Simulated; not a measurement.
# A series in volume scale on VRu

Results calculated with an electronic-structure code, not measured. Periodic Kohn-Sham DFT of a crystal at fixed atoms, scaled to volume_scale times the given cell; pressure positive in compression, energy less spherical unpolarised free atoms, largest_vzz the field gradient of largest size among the nuclei.

The cell before it is scaled or strained (space group Pm-3m, No. 221):
```
cell vectors (Å)
   3.0028     0.0000     0.0000
   0.0000     3.0028     0.0000
   0.0000     0.0000     3.0028
atoms (fractions of the cell vectors)
V   0.50000  0.50000  0.50000
Ru  0.00000  0.00000  0.00000
```

Settings of every row: method all-electron LAPW; functional LDA; relativity scalar; k mesh 12x12x12; filling fermi-dirac; smearing width 0.05 eV; basis error target 1 meV/atom; nucleus gaussian.

Atom:
```
element  start moment (bohr magneton)
      V                           1.5
     Ru                             0
```

Limits: the cell comes from a prototype or a list of computed structures and needn't be the stable phase.

```
row  volume scale  V (Å³/atom)  pressure (GPa)  energy less free atoms (eV/atom)
  1          0.96       12.996          -3.979                          -10.2965
  2          0.98       13.267          -9.373                          -10.2852
  3             1       13.538               ?                                 ?
  4          1.02       13.809         -18.456                          -10.2375
  5          1.04       14.079          -22.26                          -10.2031
```

Cell moment is 0 bohr magneton in every row.

Question: what pressure and energy less free atoms should row 3 give?

Worked fit of pressure. Take u = (V_r/V)^(2/3) − 1 with V_r = 13.538 Å³ an atom, which is twice the finite (Eulerian) strain; such expansions in the strain, on which the Birch-Murnaghan equation of state is built, carry the rest volume and the bulk modulus. The shown rows have u = 0.02761, 0.01357, -0.01313, -0.02578. Least squares give pressure = −14.1759 + 340.34 × u + 1044.5 × u² GPa; a straight line predicts inner rows, each left out in turn, worse (root mean square 0.43 against 0.021 GPa). The rows lie off it by 0.004, -0.008, 0.008, -0.004 (root mean square 0.0063 GPa). The withheld row has u = 0, so the fit gives −14.1759 + 340.34 × (0) + 1044.5 × (0)² = -14.176 GPa.

The calculation gave -14.179 GPa. The fit lies 0.003 GPa (0.016 % of the column's range) above it; its largest miss of a shown row is 0.008 GPa.

Worked fit of energy less free atoms. Take u = (V_r/V)^(2/3) − 1 with V_r = 13.538 Å³ an atom, which is twice the finite (Eulerian) strain; such expansions in the strain, on which the Birch-Murnaghan equation of state is built, carry the rest volume and the bulk modulus. The shown rows have u = 0.02761, 0.01357, -0.01313, -0.02578. Least squares give energy less free atoms = −10.26522 − 1.7939 × u + 23.92 × u² eV/atom; a straight line predicts inner rows, each left out in turn, worse (root mean square 0.0098 against 0.0001 eV/atom). All shown rows lie on it to the printed digit. The withheld row has u = 0, so the fit gives −10.26522 − 1.7939 × (0) + 23.92 × (0)² = -10.2652 eV/atom.

The calculation gave -10.2652 eV/atom. The fit meets it to the printed digit.

Run times: 5 timed runs behind this (inputs of 2 atoms) took 47 to 61 s of wall time each (median 52 s), on one thread (processor not recorded). The program was a development build.
